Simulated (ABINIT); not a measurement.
Write the native input for ABINIT 10.8.3 (patched build) that does the following.

```
Task                                            : equation of state
Functional                                      : revPBE
Dispersion                                      : D3(BJ)
Potentials or basis                             : JTH PAW PBE v2.0
Cutoff                                          : 544 eV
k mesh                                          : 10 × 10 × 10
Occupations                                     : fermi-dirac, width 0.05 eV
Spin                                            : no spin polarisation
Fine-grid cutoff                                : 1088.46 eV
Exchange and correlation inside the PAW spheres : full angular mesh (pawxcdev 0, this build's default; the released program takes 1)
```

Crystal: NbC (Niobocarbide).

```
CELL_PARAMETERS angstrom
0.00000 2.23455 2.23455
2.23455 0.00000 2.23455
2.23455 2.23455 0.00000
ATOMIC_POSITIONS crystal
Nb 0.00000 0.00000 0.00000
C 0.50000 0.50000 0.50000
```

One way to write it, as run:

run.abi

```
# Datasets: one volume each
ndtset 7
getwfk -1
scalecart1 3*0.9795861087
scalecart2 3*0.9864848297
scalecart3 3*0.9932883884
scalecart4 3*1.0000000000
scalecart5 3*1.0066227096
scalecart6 3*1.0131594038
scalecart7 3*1.0196128224

# Pseudopotentials
pp_dirpath "./"
pseudos "Nb.GGA_PBE-JTH.xml, C.GGA_PBE-JTH.xml"

# Structure
acell 5.9717819488 5.9717819488 5.9717819488
rprim
     0.0000000000     0.7071067812     0.7071067812
     0.7071067812     0.0000000000     0.7071067812
     0.7071067812     0.7071067812     0.0000000000
ntypat 2
znucl 41 6
natom 2
typat 1 2
xred
     0.0000000000     0.0000000000     0.0000000000
     0.5000000000     0.5000000000     0.5000000000

# Plane-wave basis
ecut 20.0
pawecutdg 40.0

# k points
kptopt 1
ngkpt 10 10 10
nshiftk 1
shiftk 0.0 0.0 0.0

# Exchange and correlation
ixc 14
vdw_xc 7

# Bands and occupations
nband 13
occopt 3
tsmear 0.05 eV

# SCF cycle
nstep 100
tolvrs 1.0e-9

# Output
iomode 3
prtwf 1
prtden 0
prteig 0
prtebands 0
enunit 2
```

Potentials or basis: JTH PAW PBE v2.0.

Launch:

```sh
$ abinit run.abi > log 2>&1
```

Results of the run:

| Item | Value |
| --- | --- |
| Equilibrium volume | 10.85 Å³/atom |
| Bulk modulus | 322 GPa |
| Pressure derivative of the bulk modulus | 4.3 |

Caveat: pressures at fixed basis lie under the slope of the energies; the PAW data sets were made with another functional, which shifts forces and pressure a little.

Run time: 83 s on 1 thread of Arm Neoverse V2, on a shared host, peak memory 0.14 GiB.
